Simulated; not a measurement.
## Cs2O under changes of volume

One of the cells (33.099 Å³/atom); the others are scaled copies at fixed shape and fractional positions:

```xyz
3
Lattice="2.1280 1.2286 6.3300 -2.1280 1.2286 6.3300 0.0000 -2.4572 6.3300" Properties=species:S:1:pos:R:3 pbc="T T T"
Cs    0.0000    0.0000   14.1286
Cs    0.0000    0.0000    4.8614
O     0.0000    0.0000    0.0000
```

* Program: an electronic-structure code
* Functional: PBE
* Potentials or basis: built-in PAW
* Cutoff: 420 eV (not typed: the program's choice for these potentials)
* k mesh: 7 × 7 × 7
* Occupations: fermi-dirac, width 0.05 eV
* Spin: no spin polarisation

```tsv
volume (Å³/atom)	energy over the lowest point (meV/atom)	pressure (GPa)	gap on the mesh (eV)	largest force (eV/Å)
31.113	?	?	?	?
31.775	16.44	2.1	1.32	0.189
32.437	9.16	1.5	1.24	0.102
33.099	4.16	1.0	1.18	0.021
33.761	1.19	0.5	1.11	0.054
34.423	0.00	0.1	1.05	0.123
35.085	0.45	-0.3	0.99	0.188
```

What does the run at 31.113 Å³/atom give?

Energy over the lowest point 26.26 meV/atom; pressure 2.7 GPa; gap on the mesh 1.39 eV; largest force 0.283 eV/Å.

Worked out: A Birch-Murnaghan fit of order 3 (a polynomial in V^(-2/3)) to the other rows has its minimum at 34.56 Å³/atom with B0 = V·E''(V) = 19.9 GPa and B' = 5.0 at fixed shape and positions, which overstates the stiffness. It gives 26.26 meV/atom at 31.113 Å³/atom, against the run's 26.26, and -dE/dV = 2.7 GPa, against 2.7. A straight line through the other rows of the gap, of slope -3.3 eV per unit of ln V, extrapolates to 1.38 eV, against the run's 1.39.

Energies are extrapolated to zero smearing.

Caveats: odd divisions of the mesh miss points on the zone boundary, where band edges often lie, so the gap on the mesh can be too wide; spin-orbit coupling is left out, which moves the levels of the heavy elements.

A mesh can miss the band edges.

Time and hardware: 7 timed runs behind this (PBE single point; inputs of 3 atoms) needed 2.5 to 4 s of wall time each (median 3 s), on 2 threads of Intel Xeon at 2.7 GHz. Launch command: `dft run input.yaml --threads 2 --pin off --max-ram 5120MiB --backend cpu --events-out ev --progress --plain --runs-dir out`. The hosts were shared with other jobs. The program was a development build.
